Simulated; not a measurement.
LaSi2Ni: what a change of hamiltonian.xc does

Level of theory: PBEsol, no spin polarisation, scalar-relativistic; plane waves to 420 eV (PAW set soft_2), k-mesh 8×8×8. These are the settings of the reference run.

Cell:

```cif
data_structure
_symmetry_space_group_name_H-M 'P 1'
_symmetry_Int_Tables_number 1
_cell_length_a 8.4862
_cell_length_b 8.4862
_cell_length_c 4.0774
_cell_angle_alpha 90.000
_cell_angle_beta 90.000
_cell_angle_gamma 151.533
_cell_volume 139.96
loop_
_atom_site_label
_atom_site_type_symbol
_atom_site_fract_x
_atom_site_fract_y
_atom_site_fract_z
_atom_site_occupancy
La1 La 0.89259 0.10741 0.75000 1
La2 La 0.10741 0.89259 0.25000 1
Ni1 Ni 0.68198 0.31802 0.75000 1
Ni2 Ni 0.31802 0.68198 0.25000 1
Si1 Si 0.54094 0.45906 0.75000 1
Si2 Si 0.45906 0.54094 0.25000 1
Si3 Si 0.24966 0.75034 0.75000 1
Si4 Si 0.75034 0.24966 0.25000 1
```

The reference run of this cell is solved again as a single point with these keys changed:

| key | reference run | changed run |
| --- | --- | --- |
| hamiltonian.xc | pbesol | pbe |

Problem. How does the changed run end?

Solution. 

| quantity | reference run | changed run |
| --- | --- | --- |
| pressure (GPa) | 0.0 | 4.2 |
| largest force (eV/Å) | 0.00 | 0.11 |
| gap on the mesh (eV) | 0.00 | 0.00 |

The Hamiltonian isn't the same, so energies aren't compared. It took 8 iterations from the trained starting density.

Caveats: the reference run: a metal with Cr, Mn, Fe, Co or Ni was run without spin, and may be magnetic; a single point, atoms not relaxed again.

Of two timed runs behind this (inputs of 8 atoms), the shorter took 5.5 s of wall time and the longer 40 s, on 8 threads of Arm Neoverse V2. For example: PBEsol cell relaxation, 40 s. Launch command: `dft run input.yaml --threads 8 --pin off --max-ram 14336MiB --backend cpu --events-out ev --progress --plain --runs-dir out`. The hosts were shared, and the program was a development build.
